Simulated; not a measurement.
Response of ThSb to small distortions

```xyz
2
Lattice="0.0000 3.1590 3.1590 3.1590 0.0000 3.1590 3.1590 3.1590 0.0000" Properties=species:S:1:pos:R:3 pbc="T T T"
Th    0.0000    0.0000    0.0000
Sb    3.1590    3.1590    3.1590
```

Atom numbers follow the list: Th1, Sb2.

The cell is COD entry 9008745, as deposited and not checked against the literature; nothing was relaxed.

Spin–orbit coupling is left out, though it moves levels of the heavy atoms by tenths of an eV or more.

Method: DFT, PBE, all-electron LAPW, scalar-relativistic.

Sampling and basis: a Γ-centred 10×10×10 k mesh, Fermi–Dirac smearing of 0.05 eV, basis error target 0.5 meV/atom, no spin polarisation.

The unchanged cell is at 2.12 GPa.

In a metal, stresses and small energies carry noise from the k mesh.

x, y and z are the Cartesian axes of the cell as listed; fractional coordinates follow a strain, and an engineering shear is twice the off-diagonal strain component.

Problem. With this change (z strained by -1 % at fixed volume), what becomes of the energy and stress?

Solution. Energy change +3 meV/atom; stress change (xx, yy, zz, yz, xz, xy) -1.00, -1.00, 2.16, 0.00, 0.00, 0.00 GPa, compression positive.

Problem. With this change (z strained by +3 % at fixed volume), what becomes of the energy and stress?

Solution. Energy change +25 meV/atom; stress change (xx, yy, zz, yz, xz, xy) 3.25, 3.25, -5.12, 0.00, 0.00, 0.00 GPa, compression positive.

With atom 2 (Sb) moved by (0.0212, 0.0212, 0.0000) Å: energy change +2 meV/atom; stress change (xx, yy, zz, yz, xz, xy) 0.04, 0.04, -0.01, 0.00, 0.00, -0.01 GPa, compression positive; change of the force on Sb2 (-0.162, -0.162, 0.000) eV/Å.

Problem. What force constant does this one finite step give for Sb2 along its displacement (all its periodic images move with it)?

Solution. k = −ΔF·u/|u|² = 7.62 eV/Å², so the force pulls the atom back.

Time and hardware: 4 timed runs behind this (inputs of 2 atoms) took 18 to 71 s of wall time each, on one thread of Intel Xeon 6975P-C (Granite Rapids), where recorded. Launch command of the longest: `dft run input.yaml --threads 1 --pin off --max-ram 2048MiB --backend cpu --events-out ev --progress --plain --runs-dir out`. Some hosts were shared, so the times are rough. The program was a development build.
